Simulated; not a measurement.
Crystal: LaCoO3.

```xyz
10
Lattice="4.6227 -2.7158 0.0000 4.6227 2.7158 0.0000 -3.0272 0.0000 4.4247" Properties=species:S:1:pos:R:3 pbc="T T T"
La    2.3523    1.3569    3.3185
La    3.8659   -1.3569    1.1062
Co    0.7978   -1.3579    2.2123
Co    2.3114    1.3579    0.0000
O     1.4988   -0.1803    0.9079
O     6.2330   -0.1803    1.3044
O     4.7195    0.1803    3.5167
O    -0.0148    0.1803    3.1203
O     2.3523   -1.0494    3.3185
O     3.8659    1.0494    1.1062
```

| Item | Value |
| --- | --- |
| Program | unnamed code |
| Task | single point |
| Functional | PBE |
| Potentials or basis | built-in PAW |
| Cutoff | 420 eV (not typed: the program's choice for these potentials) |
| k mesh | 6 × 6 × 6 |
| Occupations | fermi-dirac, width 0.05 eV |
| Spin | collinear spin, ferromagnetic start |
| Starting moments | [0.0, 0.0, 2.0, 2.0, 0.0, 0.0, 0.0, 0.0, 0.0, 0.0] μB |

On this cell: pressure 4.9 GPa; largest force 0.553 eV/Å; net moment 2.48 μB per cell; site moments La +0.00; Co +1.05; O +0.03 μB; band gap on the k mesh none (metal or under the smearing width).

The same run follows on a disturbed copy (atoms moved at random, drawn with an rms of 0.05 Å):

```
CELL_PARAMETERS angstrom
4.62271 -2.71580 0.00000
4.62271 2.71580 0.00000
-3.02716 0.00000 4.42467
ATOMIC_POSITIONS crystal
La 0.25428 0.75259 0.74685
La 0.73697 0.25017 0.23806
Co 0.50373 0.00480 0.50676
Co 0.99439 0.49530 0.99608
O 0.26044 0.19405 0.20290
O 0.81364 0.72809 0.28952
O 0.73460 0.80132 0.79573
O 0.18903 0.26495 0.69932
O 0.69243 0.31555 0.74547
O 0.30031 0.70333 0.25300
```

**Question.** What does the disturbed cell give?

**Answer.** The energy (extrapolated to zero smearing) moves by +12.3 meV/atom; pressure 5.9 GPa; largest force 1.496 eV/Å; net moment 2.71 μB per cell; site moments La +0.00; Co +1.26, +1.00; O +0.03, +0.05, +0.04 μB; band gap on the k mesh none (metal or under the smearing width).

Forces in eV/Å, atoms in the order of the input:
```
La  -0.337  0.226 -0.089
La   0.262 -0.147  0.432
Co  -0.141 -0.022 -0.618
Co   1.008 -0.384  0.101
O    0.192  0.193 -0.508
O   -0.464  1.012  0.998
O    0.240 -0.023  0.363
O    0.059 -0.324 -0.224
O   -0.666 -0.518 -0.268
O   -0.153 -0.014 -0.188
```

Stress tensor (GPa, compression positive):
```
 5.40 -0.18 -0.31
-0.18  6.34  0.60
-0.31  0.60  6.03
```

Caveats: semilocal functionals often make such compounds metallic where correlation or magnetic order opens a gap, which also shifts bond lengths.

Timing: of two timed runs behind this (PBE single point; inputs of 10 atoms), the shorter took 70 s of wall time and the longer 2.9 min, on 4 threads of Arm Neoverse V1. Launch command: `dft run input.yaml --threads 4 --pin off --max-ram 11264MiB --backend cpu --events-out ev --progress --plain --runs-dir out`. The hosts were shared, so the times are rough. The program was a development build.
